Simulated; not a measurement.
# TaRu: the effect of functional

Crystal: TaRu.

```xyz
2
Lattice="3.2495 0.0000 0.0000 0.0000 3.2495 0.0000 0.0000 0.0000 3.2495" Properties=species:S:1:pos:R:3 pbc="T T T"
Ta    1.6248    1.6248    1.6248
Ru    0.0000    0.0000    0.0000
```

The cell isn't the ideal one: volume scaled by 1.06.

Alike in all runs:

```yaml
Program: an electronic-structure code
Task: single point
Potentials_or_basis: built-in PAW
k_mesh: 8 × 8 × 8
Occupations: fermi-dirac, width 0.05 eV
Spin: no spin polarisation
```

Q: One run gave: pressure -22.1 GPa. Which functional did it use?
A. PBEsol
B. r2SCAN
C. LDA

A: A.

| functional | cutoff | pressure (GPa) |
| --- | --- | --- |
| LDA | 420 eV (not typed: the program's choice for these potentials) | -26.7 |
| PBEsol | 420 eV (not typed: the program's choice for these potentials) | -22.1 |
| r2SCAN | 500 eV (not typed: the program's choice for these potentials) | -19.5 |

Caveats: the PAW data sets come from PBE, with cores solved anew for the run's functional, which leaves a small shift of forces and pressure.

Runs at the PBE level aren't shown here.

Wall times with 2 atoms in the input: LDA single point, 4.7 s; PBEsol single point, 5.2 s; r2SCAN single point, 11 s. They ran on 2 threads of Intel Xeon at 2.5 GHz (Skylake/Cascade Lake). The times give a sense of scale, and aren't a controlled comparison. The hosts were shared, so the times are rough. The program was a development build.
